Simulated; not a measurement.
Runs of the program on LuSi2Rh2. The structure is tetragonal, space group I4/mmm (No. 139). Conventional cell: a = 4.005 Å, b = 4.005 Å, c = 9.830 Å, α = 90.00°, β = 90.00°, γ = 90.00°. Lu (site symmetry 4/mmm) is surrounded by 10 Si at 3.14 to 3.56 Å and 8 Rh at 3.17 Å. Around Rh (site symmetry -4m2) lie 4 Si at 2.29 Å. Si (site symmetry 4mm) is surrounded by 4 Rh at 2.29 Å.

| task | level | cell | smearing | gap on the mesh (eV) | pressure (GPa) | relaxed volume (Å³/atom) | largest force (eV/Å) |
| --- | --- | --- | --- | --- | --- | --- | --- |
| single point | PBE | as given | gaussian 0.015 eV | none | 11.9 | - | (a) |
| relaxation of cell and atoms | revPBE+D3(BJ) | relaxed | fermi-dirac 0.05 eV | none | 0.0 | 15.37 | 0.01 |
| relaxation of cell and atoms | BLYP+D4 | relaxed | fermi-dirac 0.05 eV | none | 0.0 | 15.75 | - |
| relaxation of cell and atoms | PBE+D3(BJ) | relaxed | fermi-dirac 0.05 eV | - | 0.0 | 15.60 | - |
| relaxation of cell and atoms | BLYP+D3(BJ) | relaxed | fermi-dirac 0.05 eV | - | 0.0 | 15.56 | - |
| relaxation of cell and atoms | revPBE+D4 | relaxed | fermi-dirac 0.05 eV | - | 0.0 | (b) | 0.01 |
| relaxation of cell and atoms | PBE+D4 | relaxed | fermi-dirac 0.05 eV | none | 0.0 | 15.62 | - |

Alike in all rows: potentials or basis built-in PAW; no spin polarisation; k mesh 9 × 9 × 9; cutoff (eV) 420.

**Question.** Estimate the missing entries.

**Answer.** (a) 3.41; (b) 15.49.

Caveats: the plane-wave basis is chosen anew once the cell has moved, so the energies of steps on either side of that aren't comparable (some runs); the PAW data sets come from PBE, with cores solved anew for the run's functional, which leaves a small shift of forces and pressure (some runs); pairwise dispersion overbinds metals, which lowers pressure and volume (some runs); forces of over 1 eV/Å show positions far from the minimum, so gaps and moduli don't describe the material at rest (some runs).

A k mesh can miss the band edges, and the runs leave out spin-orbit coupling on Lu, Rh.

A gap of «none» marks a metal or a gap under the smearing width.

Wall times with 5 atoms in the input: PBE single point, 3.8 s; PBE+D3(BJ) cell relaxation, 21 s; BLYP+D3(BJ) cell relaxation, 23 s; revPBE+D4 cell relaxation, 24 s; PBE+D4 cell relaxation, 29 s; revPBE+D3(BJ) cell relaxation, 31 s; BLYP+D4 cell relaxation, 35 s. They ran on 2 threads of AMD EPYC 9R14 (Zen 4) or Intel Xeon 6975P-C (Granite Rapids). Launch command: `dft run input.yaml --threads 2 --pin off --max-ram 5632MiB --backend cpu --events-out ev --progress --plain --runs-dir out`. This isn't a like-for-like benchmark. The hosts were shared, so the times are rough. The program was a development build.
